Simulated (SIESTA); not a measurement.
# CuI under changes of volume

One of the cells (28.515 Å³/atom); the others are scaled copies at fixed shape and fractional positions:

```
I Cu
1.0
     4.31000    0.00000    0.00000
    -2.15500    3.73257    0.00000
     0.00000    0.00000    7.09000
I Cu
2 2
Direct
  0.66667 0.33333 0.88500
  0.33333 0.66667 0.38500
  0.66667 0.33333 0.50000
  0.33333 0.66667 0.00000
```

Measurements of this composition are mostly on another form, of space group No. 216.

| Item | Value |
| --- | --- |
| Program | SIESTA 5.4.2 |
| Functional | LDA |
| Potentials or basis | PseudoDojo 0.4 standard (LDA files) |
| Basis | DZP (energy shift 0.003 Ry; two zetas on semicore shells) |
| Grid cutoff | 800 Ry |
| Energy shift | 0.003 Ry |
| k mesh | 7 × 7 × 4 |
| Occupations | fermi-dirac, width 0.05 eV |
| Spin | no spin polarisation |

```csv
volume (Å³/atom),energy over the lowest point (meV/atom),pressure (GPa),gap on the mesh (eV),largest force (eV/Å)
26.804,0.00,-1.8,1.68,0.256
27.374,8.14,-2.7,1.60,0.227
27.945,?,?,?,?
28.515,33.15,-4.2,1.45,0.175
29.085,49.28,-4.8,1.37,0.151
29.655,67.43,-5.4,1.31,0.129
30.226,87.34,-5.8,1.24,0.109
```

Task: What does the run at 27.945 Å³/atom give?

Result: Energy over the lowest point 19.31 meV/atom; pressure -3.5 GPa; gap on the mesh 1.52 eV; largest force 0.200 eV/Å.

Worked out: A Birch-Murnaghan fit of order 3 (a polynomial in V^(-2/3)) to the other rows has no minimum within the range. It gives 19.33 meV/atom at 27.945 Å³/atom, against the run's 19.31, and -dE/dV = -3.5 GPa, against -3.5. A straight line through the other rows of the gap, of slope -3.67 eV per unit of ln V (its deformation potential), gives 1.52 eV, against the run's 1.52.

Energies are extrapolated to zero smearing.

Caveats: short orbitals over semicore shells can move pressures by several GPa; spin-orbit coupling is left out, which moves the levels of the heavy elements; an odd mesh through Γ misses points on the zone boundary, where band edges often lie; the basis of atomic orbitals isn't converged, which shifts pressures, moduli and gaps.

Cost: 7 timed runs behind this (LDA single point; inputs of 4 atoms) needed 29 to 32 s of wall time each (median 31 s), on one thread of AMD EPYC 9R45 (Zen 5). Launch command of the longest: `siesta CuI.fdf > CuI.out 2>&1`. The hosts were shared with other jobs.
